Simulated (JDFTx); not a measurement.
# BaF2 (Frankdicksonite) (Fm-3m) in JDFTx: further runs

One crystal, BaF2 (Frankdicksonite), is run at these levels: HSE06, HSE03(Libxc); tasks: single point.

All numbers are computed with JDFTx 1.7.0 (patched build); they aren't measurements. Logs are shortened: lines on timing, memory, paths and dates and some standing lists are left out, and cuts for length are marked. The log counts tension as positive stress, the text compression.

**1. Starting point**

The structure is cubic, space group Fm-3m (No. 225). The conventional cell has a = 6.200 Å, b = 6.200 Å, c = 6.200 Å, α = 90.00°, β = 90.00°, γ = 90.00°. Ba (site symmetry m-3m) is surrounded by 8 F at 2.68 Å. F (site symmetry -43m) is surrounded by 4 Ba at 2.68 Å.

**2. Single point, HSE06**

Contents of BaF2.in:

```
lattice Face-Centered Cubic 11.7164909453
coords-type Lattice
ion Ba     0.0000000000     0.0000000000     0.0000000000 1
ion F      0.7500000000     0.7500000000     0.7500000000 1
ion F      0.2500000000     0.2500000000     0.2500000000 1

ion-species pseudo/Ba.upf
ion-species pseudo/F.upf
elec-cutoff 36 288
elec-ex-corr hyb-HSE06
kpoint-folding 2 2 2
elec-smearing Fermi 0.0018374661
elec-n-bands 18
electronic-SCF nIterations 100 energyDiffThreshold 1e-07
electronic-minimize nIterations 30 energyDiffThreshold 1e-7
converge-empty-states yes
forces-output-coords Cartesian

dump-name run.$VAR
dump End Ecomponents EigStats BandEigs Kpoints Forces Stress
```

Potentials or basis: PseudoDojo-SR-PBE-0.5-standard.

Command:

```
jdftx -c 1 -i BaF2.in -o BaF2.out
```

Output:

```text
*************** JDFTx 1.7.0 (patched build) ***************

Input parsed successfully to the following command list (including defaults):
[... the input with its defaults ...]

---------- Setting up symmetries ----------

Found 48 point-group symmetries of the bravais lattice
Found 48 space-group symmetries with basis
Applied RMS atom displacement 0 bohrs to make symmetries exact.

---------- Initializing the Grid ----------
R =
[            0      5.85825      5.85825  ]
[      5.85825            0      5.85825  ]
[      5.85825      5.85825            0  ]
unit cell volume = 402.099
G =
[  -0.536269   0.536269   0.536269  ]
[   0.536269  -0.536269   0.536269  ]
[   0.536269   0.536269  -0.536269  ]
Minimum fftbox size, Smin = [  64  64  64  ]
Chosen fftbox size, S = [  64  64  64  ]

---------- Initializing tighter grid for wavefunction operations ----------
R =
[            0      5.85825      5.85825  ]
[      5.85825            0      5.85825  ]
[      5.85825      5.85825            0  ]
unit cell volume = 402.099
G =
[  -0.536269   0.536269   0.536269  ]
[   0.536269  -0.536269   0.536269  ]
[   0.536269   0.536269  -0.536269  ]
Minimum fftbox size, Smin = [  48  48  48  ]
Chosen fftbox size, S = [  48  48  48  ]

---------- Exchange Correlation functional ----------
Initalized omega-PBE short-ranged GGA exchange.
Initalized PBE GGA exchange.
Initalized PBE GGA correlation.
Will include 0.25 x screened exact exchange with range-parameter 0.11

---------- Setting up pseudopotentials ----------
Width of ionic core gaussian charges (only for fluid interactions / plotting) set to 0

Reading pseudopotential file 'pseudo/Ba.upf':
  'Ba' pseudopotential, 'PBE' functional
  Generated using ONCVPSP code by D. R. Hamann
  10 valence electrons, 3 orbitals, 8 projectors, 1001 radial grid points, with lMax = 3
    5S    l: 0   occupation:  2.0   eigenvalue: -1.237518
    5P    l: 1   occupation:  6.0   eigenvalue: -0.688554
    6S    l: 0   occupation:  2.0   eigenvalue: -0.118700
  Core radius for overlap checks: 2.05 bohrs.

Reading pseudopotential file 'pseudo/F.upf':
  'F' pseudopotential, 'PBE' functional
  Generated using ONCVPSP code by D. R. Hamann
  7 valence electrons, 2 orbitals, 5 projectors, 832 radial grid points, with lMax = 2
    2S    l: 0   occupation:  2.0   eigenvalue: -1.098789
    2P    l: 1   occupation:  5.0   eigenvalue: -0.408344
  Core radius for overlap checks: 1.56 bohrs.

Initialized 2 species with 3 total atoms.

Folded 1 k-points by 2x2x2 to 8 k-points.

---------- Setting up k-points, bands, fillings ----------
Reduced to 3 k-points under symmetry.
[... 31 lines left out ...]
Per-iteration cost relative to semi-local calculation ~ 80

---------- Setting up ewald sum ----------
Optimum gaussian width for ewald sums = 2.486850 bohr.
Real space sum over 1331 unit cells with max indices [  5  5  5  ]
Reciprocal space sum over 3375 terms with max indices [  7  7  7  ]

---------- Allocating electronic variables ----------
Initializing wave functions:  linear combination of atomic orbitals
Note: number of bands (18) exceeds available atomic orbitals (13)
Initializing semi-local functional for LCAO:
Initalized PBE GGA exchange.
Initalized PBE GGA correlation.
Ba pseudo-atom occupations:   s ( 2 2 )  p ( 6 )
F pseudo-atom occupations:   s ( 2 )  p ( 5 )
	FillingsUpdate:  mu: +0.383008445  nElectrons: 24.000000
LCAOMinimize: Iter:   0  F: -74.5239268618209394  |grad|_K:  1.708e-02  alpha:  1.000e+00
	FillingsUpdate:  mu: +0.300000000  nElectrons: 24.000000
LCAOMinimize: Iter:   1  F: -74.6246300807468259  |grad|_K:  4.122e-03  alpha:  4.823e-01  linmin: -3.444e-01  cgtest:  7.880e-01
LCAOMinimize: Encountered beta<0, resetting CG.
[... 10 lines of inner loops ...]
LCAOMinimize: Iter:   5  F: -74.6291816091988096  |grad|_K:  3.767e-07  alpha:  9.931e-01  linmin:  7.207e-03  cgtest: -6.787e-02
	FillingsUpdate:  mu: +0.300000000  nElectrons: 24.000000
LCAOMinimize: Iter:   6  F: -74.6291816092472260  |grad|_K:  1.155e-07  alpha:  7.061e-01  linmin:  3.720e-04  cgtest:  6.370e-03
LCAOMinimize: Converged (|Delta F|<1.000000e-06 for 2 iters).

-------- Electronic minimization -----------
Will mix electronic density at each iteration.
Constructing ACE exchange operator ... done.

	FillingsUpdate:  mu: +0.300000000  nElectrons: 24.000000
	FillingsUpdate:  mu: +0.300000000  nElectrons: 24.000000
SCF: Cycle:  0   F: -73.759250780481764   dF: -1.473e-01   |Residual|: 3.148e-01   |deigs|: 1.632e-01
	FillingsUpdate:  mu: +0.300000000  nElectrons: 24.000000
SCF: Cycle:  1   F: -73.774505726127629   dF: -1.525e-02   |Residual|: 1.780e-02   |deigs|: 4.974e-02
	FillingsUpdate:  mu: +0.300000000  nElectrons: 24.000000
SCF: Cycle:  2   F: -73.773903258303847   dF: +6.025e-04   |Residual|: 1.105e-02   |deigs|: 2.076e-03
	FillingsUpdate:  mu: +0.300000000  nElectrons: 24.000000
SCF: Cycle:  3   F: -73.776118424495266   dF: -2.215e-03   |Residual|: 5.402e-03   |deigs|: 2.355e-03
	FillingsUpdate:  mu: +0.300000000  nElectrons: 24.000000
SCF: Cycle:  4   F: -73.775349747512990   dF: +7.687e-04   |Residual|: 1.162e-03   |deigs|: 8.259e-04
	FillingsUpdate:  mu: +0.300000000  nElectrons: 24.000000
SCF: Cycle:  5   F: -73.775369430235628   dF: -1.968e-05   |Residual|: 8.870e-04   |deigs|: 2.765e-04
	FillingsUpdate:  mu: +0.300000000  nElectrons: 24.000000
SCF: Cycle:  6   F: -73.775600292234472   dF: -2.309e-04   |Residual|: 3.134e-04   |deigs|: 1.941e-04
[... 147 lines left out ...]
	FillingsUpdate:  mu: +0.300000000  nElectrons: 24.000000
SCF: Cycle:  0   F: -73.754875129729385   dF: +5.184e-08   |Residual|: 3.288e-07   |deigs|: 8.693e-08
	FillingsUpdate:  mu: +0.300000000  nElectrons: 24.000000
SCF: Cycle:  1   F: -73.754875032266938   dF: +9.746e-08   |Residual|: 5.434e-07   |deigs|: 2.184e-07
	FillingsUpdate:  mu: +0.300000000  nElectrons: 24.000000
[... 2 further cycles ...]
SCF: Cycle:  4   F: -73.754875091842791   dF: +2.371e-09   |Residual|: 6.490e-08   |deigs|: 2.169e-08
	FillingsUpdate:  mu: +0.300000000  nElectrons: 24.000000
SCF: Cycle:  5   F: -73.754875093735762   dF: -1.893e-09   |Residual|: 3.181e-08   |deigs|: 3.114e-08
SCF: Converged (|Residual|<1.000000e-07 for 2 iters).

	FillingsUpdate:  mu: +0.300000000  nElectrons: 24.000000
VxxLoop: Iter:  6   F: -73.754875093735762   dF: +8.784e-08
Setting wave functions to eigenvectors of Hamiltonian
Converging empty states (this may take a while): |deigs|: 3.753e-07
Computing exact exchange ... done.

# Stress tensor in Cartesian coordinates [Eh/a0^3]:
[ -1.11498e-06            0            0  ]
[            0 -1.11498e-06            0  ]
[            0            0 -1.11498e-06  ]

# Ionic positions in lattice coordinates:
ion Ba   0.000000000000000   0.000000000000000   0.000000000000000 1
ion F   0.750000000000000   0.750000000000000   0.750000000000000 1
ion F   0.250000000000000   0.250000000000000   0.250000000000000 1

# Forces in Cartesian coordinates:
force Ba   0.000000000000000   0.000000000000000  -0.000000000000000 1
force F  -0.000000000000000  -0.000000000000000   0.000000000000000 1
force F   0.000000000000000   0.000000000000000  -0.000000000000000 1

# Energy components:
   Eewald =      -52.8801067991482654
       EH =       21.0557047953756928
     Eloc =      -65.4630549129148420
      Enl =       -1.3583215956050707
      Exc =      -14.0643749541528749
 Exc_core =        2.8008615944360571
      EXX =       -2.6880954330972813
       KE =       38.8425122113708312
-------------------------------------
     Etot =      -73.7548750937357624

IonicMinimize: Iter:   0  F: -73.754875093735762  |grad|_K:        nan
IonicMinimize: None of the convergence criteria satisfied after 0 iterations.

#--- Lowdin population analysis ---
# oxidation-state Ba +1.807
# oxidation-state F -0.814 -0.814

Dumping 'run.eigStats' ...
	eMin: -0.810060 at state 0 ( [ +0.000000 +0.000000 +0.000000 ] spin 0 )
	HOMO: +0.058321 at state 0 ( [ +0.000000 +0.000000 +0.000000 ] spin 0 )
	mu  : +0.300000
	LUMO: +0.385185 at state 0 ( [ +0.000000 +0.000000 +0.000000 ] spin 0 )
	eMax: +0.617765 at state 2 ( [ +0.000000 +0.500000 +0.500000 ] spin 0 )
	HOMO-LUMO gap: +0.326863
	Optical gap  : +0.326863 at state 0 ( [ +0.000000 +0.000000 +0.000000 ] spin 0 )
Done!
[note: mu as printed may lie anywhere between the filled and the empty levels]
```

Run time: 11 min. Hardware: 1 thread of Arm Neoverse V2, shared host; peak memory 0.21 GiB.

These settings aren't checked as converged: the numbers below hold their error.

What came out:

- Free energy: -2006.9724 eV
- Pressure: 0.0 GPa
- Band gap on the k mesh: 8.89 eV, direct
- Loewdin charges: Ba +1.81; F -0.81 e

Caveat: the k mesh is coarse (spacing up to 0.88 Å⁻¹), so the values aren't converged, least of all with exact exchange; the atomic charges don't sum to the cell's charge; the cutoff is short for these files and lowers the pressure by up to 1 GPa; this program's HSE differs a little from the usual definition; the hybrid runs on potentials with a model core; the potentials were made for another functional, which shifts forces and pressure; spin-orbit coupling is left out, which moves the levels of the heavy elements.

**3. Single point, HSE03(Libxc)**

BaF2.in: that of step 2 with these lines changed.

```diff
@@ -1,2 +1,6 @@
-lattice Face-Centered Cubic 11.7164909453
+lattice \
+    0.0000000000     3.1000500000     3.1000500000 \
+    3.1000500000     0.0000000000     3.1000500000 \
+    3.1000500000     3.1000500000     0.0000000000
+latt-scale 1.889726124626 1.889726124626 1.889726124626
 coords-type Lattice
@@ -9,3 +13,3 @@
 elec-cutoff 36 288
-elec-ex-corr hyb-HSE06
+elec-ex-corr hyb-gga-hse03
 kpoint-folding 2 2 2
@@ -19,2 +23,2 @@
 dump-name run.$VAR
-dump End Ecomponents EigStats BandEigs Kpoints Forces Stress
+dump End Ecomponents EigStats BandEigs Kpoints Forces Stress ElecDensity Dtot KEdensity
```

Potentials or basis: PseudoDojo-SR-PBE-0.5-standard.

Command:

```
jdftx -c 1 -i BaF2.in -o BaF2.out
```

Wall time 15 min (1 thread of Arm Neoverse V2, shared host); peak memory 0.22 GiB.

These settings aren't checked as converged: the numbers below hold their error.

What came out:

- Free energy: -2013.8230 eV
- Pressure: -0.3 GPa
- Band gap on the k mesh: 8.98 eV, direct
- Loewdin charges: Ba +1.81; F -0.81 e

Caveat: the k mesh is coarse (spacing up to 0.88 Å⁻¹), so the values aren't converged, least of all with exact exchange; the atomic charges don't sum to the cell's charge; the cutoff is short for these files and lowers the pressure by up to 1 GPa; the hybrid runs on potentials with a model core; the potentials were made for another functional, which shifts forces and pressure; spin-orbit coupling is left out, which moves the levels of the heavy elements.
